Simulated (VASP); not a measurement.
# C (Fd-3m) in VASP: notebook

Runs on C. Level: LDA. Tasks: single point.

Everything below comes from runs of VASP 6.6.1. Logs are shortened: lines on timing, memory, paths and dates and some standing lists are left out, and cuts for length are marked.

## 1. The undisturbed crystal

Symmetry: Fd-3m, No. 227, cubic system. The conventional cell has a = 3.567 Å, b = 3.567 Å, c = 3.567 Å, α = 90.00°, β = 90.00°, γ = 90.00°. C (site symmetry -43m) is surrounded by 4 C at 1.54 Å.

This isn't the form of C at room conditions, which is graphite.

## 2. Single point, LDA (grid = ENCUT=400 dk=0.9 cell=2x2x1 ISMEAR=0 SIGMA=0.05 LREAL=Auto EDIFF=1e-06)

Input file INCAR:

```
SYSTEM = C
PREC = Accurate
ENCUT = 400
EDIFF = 1E-6
ISMEAR = 0
SIGMA = 0.05
LREAL = Auto
LASPH = .True.
NELM = 120
ALGO = Fast
ISIF = 2
LWAVE = .False.
LCHARG = .False.
GGA = CA
NBANDS = 24
```

Input file KPOINTS:

```
regular mesh
0
Gamma
  4 4 4
  0 0 0
```

Input file POSCAR:

```
C
1.0
    0.0000000000      3.5667400000      3.5667400000
    3.5667400000      0.0000000000      3.5667400000
    1.7833700000      1.7833700000      0.0000000000
C
8
Direct
    0.3750000000      0.3750000000      0.7500000000
    0.3750000000      0.8750000000      0.7500000000
    0.8750000000      0.3750000000      0.7500000000
    0.8750000000      0.8750000000      0.7500000000
    0.2500000000      0.2500000000      0.5000000000
    0.2500000000      0.7500000000      0.5000000000
    0.7500000000      0.2500000000      0.5000000000
    0.7500000000      0.7500000000      0.5000000000
```

Potentials or basis: VASP PAW LDA potentials, release 64 (C).

Started as:

```bash
> cat potpaw_LDA.64/C/POTCAR > POTCAR
> mpirun -np 1 vasp_std > vasp.out
```

OUTCAR:

```text
SYSTEM = C
   PREC = Accurate
   ENCUT = 400
   EDIFF = 1E-6
   ISMEAR = 0
   LREAL = Auto
   LASPH = .True.
   NELM = 120
   ISIF = 2
   GGA = CA

 Found     21 irreducible k-points:

 Following reciprocal coordinates:
            Coordinates               Weight
  0.000000  0.000000  0.000000      1.000000
  0.250000  0.000000  0.000000      4.000000
  0.500000  0.000000  0.000000      2.000000
  0.250000  0.250000  0.000000      2.000000
  0.500000  0.250000  0.000000      4.000000
 -0.250000  0.250000  0.000000      2.000000
   k-points           NKPTS =     21   k-points in BZ     NKDIM =     21   number of bands    NBANDS=     24
   number of dos      NEDOS =    301   number of ions     NIONS =      8
   total plane-waves  NPLWV =  20736
   dimension x,y,z NGX =    36 NGY =   36 NGZ =   16
   dimension x,y,z NGXF=    72 NGYF=   72 NGZF=   32
   ions per type =               8
   NGX,Y,Z   is equivalent  to a cutoff of  11.86, 11.86, 10.55 a.u.
   NGXF,Y,Z  is equivalent  to a cutoff of  23.73, 23.73, 21.09 a.u.
 SYSTEM =  C
   PREC   = accura    normal or accurate (medium, high low for compatibility)
   ISTART =      0    job   : 0-new  1-cont  2-samecut
   ICHARG =      2    charge: 1-file 2-atom 10-const
   ISPIN  =      1    spin polarized calculation?
   LNONCOLLINEAR =      F non collinear calculations
   LSORBIT =      F    spin-orbit coupling
   LASPH  =      T    aspherical Exc in radial PAW
   ENCUT  =  400.0 eV  29.40 Ry    5.42 a.u.   8.23  8.23  4.11*2*pi/ulx,y,z
   NELM   =    120;   NELMIN=  2; NELMDL= -5     # of ELM steps
   EDIFF  = 0.1E-05   stopping-criterion for ELM
   LREAL  =      T    real-space projection
   EDIFFG = 0.1E-04   stopping-criterion for IOM
   NSW    =      0    number of steps for IOM
   IBRION =     -1    ionic relax: 0-MD 1-quasi-New 2-CG
   NFREE  =      0    steps in history (QN), initial steepest desc. (CG)
   ISIF   =      2    stress and relaxation
   ISYM   =      2    0-nonsym 1-usesym 2-fastsym
   POTIM  = 0.5000    time-step for ionic-motion
   TEBEG  =    0.0;   TEEND  =   0.0 temperature during run
   PSTRESS=    0.0 pullay stress
   NELECT =      32.0000    total number of electrons
   NUPDOWN=      -1.0000    fix difference up-down
   EMIN   =  10.00;   EMAX   =-10.00  energy-range for DOS
   EFERMI =   0.00;   METHOD = LEGACY
   ISMEAR =     0;   SIGMA  =   0.05  broadening in eV -4-tet -1-fermi 0-gaus
   EFERMI_NEDOS =   21; number of points for ismear=-14 and -15
   IALGO  =     68    algorithm
   IMIX   =      4    mixing-type and parameters
     AMIX     =   0.40;   BMIX     =  1.00
     AMIX_MAG =   1.60;   BMIX_MAG =  1.00
  volume/ion in A,a.u.               =       5.67        38.28
  Fermi-wavevector in a.u.,A,eV,Ry     =   1.457203  2.753714 28.891161  2.123440
  Thomas-Fermi vector in A             =   2.574032
   LORBIT       =      0    0 simple, 1 ext, 2 COOP (PROOUT), +10 PAW based schemes
   GGA     = CA    functional components
   LHFCALC =     F    Hartree Fock is set to
   AEXX    =    0.0000 exact exchange contribution
   IVDW    =     0    specifies the selected vdW correction
   LEPSILON=     F    determine dielectric tensor
   LRPA    =     F    only Hartree local field effects (RPA)
 non-spin polarized calculation
 RMM-DIIS sequential band-by-band and
 Gauss-broadening in eV      SIGMA  =   0.05
  energy-cutoff  :      400.00
  volume of cell :       45.37
 maximum number of plane-waves:       844
 NGX is ok and might be reduce to    36
   NGX = 17   NGY = 17   NGZ =  9

 number of electron      32.0000001 magnetization

 Free energy of the ion-electron system (eV)
  ---------------------------------------------------
  ext. energy  EPLUGINS =         0.00000000
  ---------------------------------------------------
  free energy    TOTEN  =       -80.90116014 eV

  energy without entropy =      -80.90116014  energy(sigma->0) =      -80.90116014

 E-fermi :  10.0197     XC(G=0): -13.4985

 val. band max:        9.7508764192   @ k =   0.0000   0.0000   0.0000
 cond. band min:      13.8263281793   @ k =   0.2500   0.2500   0.0000
 fundamental gap:      4.0754517601
 Fermi energy:        10.0196944164

 k-point     1 :       0.0000    0.0000    0.0000
  band No.  band energies     occupation
      1     -11.5952      2.00000
      2      -5.7551      2.00000
      3      -5.7551      2.00000
      4      -3.6334      2.00000
      5      -3.6334      2.00000
      6      -2.8872      2.00000
[... 16 lines left out ...]
     23      18.1177      0.00000
     24      18.1212      0.00000

 k-point     2 :       0.2500    0.0000    0.0000
  band No.  band energies     occupation
      1     -11.1633      2.00000
      2      -7.8079      2.00000
      3      -5.8395      2.00000
      4      -4.5769      2.00000
      5      -2.7829      2.00000
      6      -0.8797      2.00000
[... 16 lines left out ...]
     23      18.0515      0.00000
     24      18.0558      0.00000

 k-point     3 :       0.5000    0.0000    0.0000
  band No.  band energies     occupation
      1      -9.8804      2.00000
      2      -9.8804      2.00000
      3      -5.5601      2.00000
      4      -5.5601      2.00000
      5      -0.9700      2.00000
      6      -0.9700      2.00000
[... 16 lines left out ...]
     23      17.9240      0.00000
     24      17.9240      0.00000

 k-point     4 :       0.2500    0.2500    0.0000
  band No.  band energies     occupation
      1     -11.0196      2.00000
      2      -6.6306      2.00000
      3      -6.6306      2.00000
      4      -6.5430      2.00000
      5      -1.7595      2.00000
      6      -1.7595      2.00000
[... 16 lines left out ...]
     23      17.8861      0.00000
     24      18.8364      0.00000

 k-point     5 :       0.5000    0.2500    0.0000
  band No.  band energies     occupation
      1     -10.0208      2.00000
      2      -8.8977      2.00000
      3      -7.7813      2.00000
      4      -4.8408      2.00000
      5      -1.7950      2.00000
      6       2.0226      2.00000
[... 16 lines left out ...]
     23      19.1177      0.00000
     24      19.3281      0.00000

 k-point     6 :      -0.2500    0.2500    0.0000
  band No.  band energies     occupation
      1     -10.4479      2.00000
      2      -8.2064      2.00000
      3      -8.2064      2.00000
      4      -3.0430      2.00000
      5      -1.8605      2.00000
      6       0.3657      2.00000
[... 16 lines left out ...]
     23      19.7689      0.00000
     24      19.8212      0.00000

 [... further k-points ...]

------------------------ aborting loop because EDIFF is reached ----------------------------------------

  FORCE on cell =-STRESS in cart. coord.  units (eV):
  Direction    XX          YY          ZZ          XY          YZ          ZX
  --------------------------------------------------------------------------------------
  -------------------------------------------------------------------------------------
  Total       -4.2381193     -4.2381193     -4.5410973      0.2913919      0.0000000      0.0000000
  in kB     -149.6474796   -149.6474796   -160.3455960     10.2890133      0.0000000      0.0000000
  external PRESSURE =    -153.2135184 kB  Pullay stress =       0.0000000 kB

 VOLUME and BASIS-vectors are now :
 -----------------------------------------------------------------------------
  energy-cutoff  :      400.00
  volume of cell :       45.37
      direct lattice vectors                 reciprocal lattice vectors
     0.000000000  3.566740000  3.566740000    -0.140184034  0.140184034  0.140184034
     3.566740000  0.000000000  3.566740000     0.140184034 -0.140184034  0.140184034
     1.783370000  1.783370000  0.000000000     0.280368067  0.280368067 -0.280368067

 POSITION                                       TOTAL-FORCE (eV/Angst)
 -----------------------------------------------------------------------------------
      2.67505      2.67505      2.67505        -0.000000     -0.000000     -0.029364
      4.45843      2.67505      4.45843        -0.000000     -0.000000     -0.029364
      2.67505      4.45843      4.45843        -0.000000     -0.000000     -0.029364
      4.45843      4.45843      6.24179        -0.000000     -0.000000     -0.029364
      1.78337      1.78337      1.78337         0.000000      0.000000      0.029364
      3.56674      1.78337      3.56674         0.000000      0.000000      0.029364
      1.78337      3.56674      3.56674         0.000000      0.000000      0.029364
      3.56674      3.56674      5.35011         0.000000      0.000000      0.029364
 -----------------------------------------------------------------------------------
    total drift:                               -0.000000     -0.000000      0.000000

  FREE ENERGIE OF THE ION-ELECTRON SYSTEM (eV)
  ---------------------------------------------------
  free  energy   TOTEN  =       -80.9011601357 eV

  energy  without entropy=      -80.9011601357  energy(sigma->0) =      -80.90116014
```

It took 46 s on 1 thread of Intel Xeon Platinum 8488C (Sapphire Rapids), shared host; peak memory 0.13 GiB.

These settings aren't checked as converged: the numbers below hold their error.

What came out:

```
Free energy            : -80.9012 eV
Band gap on the k mesh : 4.08 eV
```

Caveat: the k mesh is coarse (spacing up to 0.76 Å⁻¹), so the values aren't converged; the cutoff is under 1.25 times the usual one of these potentials, so pressure, stress and relaxed cells hold a basis-set (Pulay) error; the result breaks the symmetry of the cell; the run breaks the cell's symmetry a little.

## 3. Single point, LDA (grid = ENCUT=400 dk=0.6 cell=2x2x1 ISMEAR=0 SIGMA=0.05 LREAL=Auto EDIFF=1e-06)

INCAR is that of step 2.

Input file KPOINTS:

```
regular mesh
0
Gamma
  6 6 6
  0 0 0
```

POSCAR is that of step 2.

Potentials or basis: VASP PAW LDA potentials, release 64 (C).

Started as:

```bash
> cat potpaw_LDA.64/C/POTCAR > POTCAR
> mpirun -np 1 vasp_std > vasp.out
```

Run time: 92 s. Hardware: 1 thread of Intel Xeon Platinum 8488C (Sapphire Rapids), shared host; peak memory 0.14 GiB.

These settings aren't checked as converged: the numbers below hold their error.

Results:

- Free energy: -80.9825 eV
- Band gap on the k mesh: 4.11 eV

Caveat: the k mesh is coarse (spacing up to 0.51 Å⁻¹), so the values aren't converged; the cutoff is under 1.25 times the usual one of these potentials, so pressure, stress and relaxed cells hold a basis-set (Pulay) error; the run breaks the cell's symmetry a little.

## 4. The reference run

An earlier run on the cell as given: functional PBE; potentials or basis VASP PAW PBE potentials, release 64 (C); cutoff 520 eV; k mesh 13 × 13 × 13; occupations fermi-dirac, width 0.05 eV; no spin polarisation.

* Pressure: 2.5 GPa
* Band gap on the k mesh: 4.14 eV, indirect (least direct gap 5.59 eV)
